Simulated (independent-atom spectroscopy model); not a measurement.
Photoelectron survey of LuFe₂O₄

Material: LuFe₂O₄, density 6.741 g/cm³ (from a cell in the Crystallography Open Database). Peak areas are calculated for a homogeneous solid (computed cross sections, dipole angular factors, TPP-2M paths, tabulated binding energies of the elements, no chemical shifts). The TPP-2M gap parameter is set to 0, which shortens the paths if the solid is an insulator. Listed are full shells bound by more than 14 eV, with kinetic energy above 150 eV and area above 1 % of the strongest (a doublet is listed only if both partners pass the cuts on binding and kinetic energy, and then whole if its stronger partner passes 1 %); Auger lines and the 2s levels of N, O and F are left out, and shallow levels are bands in real solids.

Input settings:

```yaml
task: "xps"
elements: ["Lu", "Fe", "O"]
counts: [1, 2, 4]
density: 6.741   # g/cm^3
photon_energy: 1486.7   # eV
source_analyser_angle: 60   # deg
valence_electrons: 49
tpp_gap_parameter: 0.0   # eV
```

Conditions: photon energy 1486.7 eV, 60° between source and analyser.

| binding energy (eV) | assignment | relative intensity |
| --- | --- | --- |
| 26.7 | Lu 5p3/2 | 5.0 |
| 33.6 | Lu 5p1/2 | 2.3 |
| 52.7 | Fe 3p | 24.9 |
| 57.3 | Lu 5s | 2.5 |
| 91.3 | Fe 3s | 11.3 |
| 196.3 | Lu 4d5/2 | 58.2 |
| 206.1 | Lu 4d3/2 | 40.1 |
| 359.2 | Lu 4p3/2 | 30.2 |
| 412.4 | Lu 4p1/2 | 12.4 |
| 506.8 | Lu 4s | 10.2 |
| 532.0 | O 1s | 66.5 |
| 706.8 | Fe 2p3/2 | 100.0 |
| 719.9 | Fe 2p1/2 | 51.1 |
| 844.6 | Fe 2s | 39.2 |
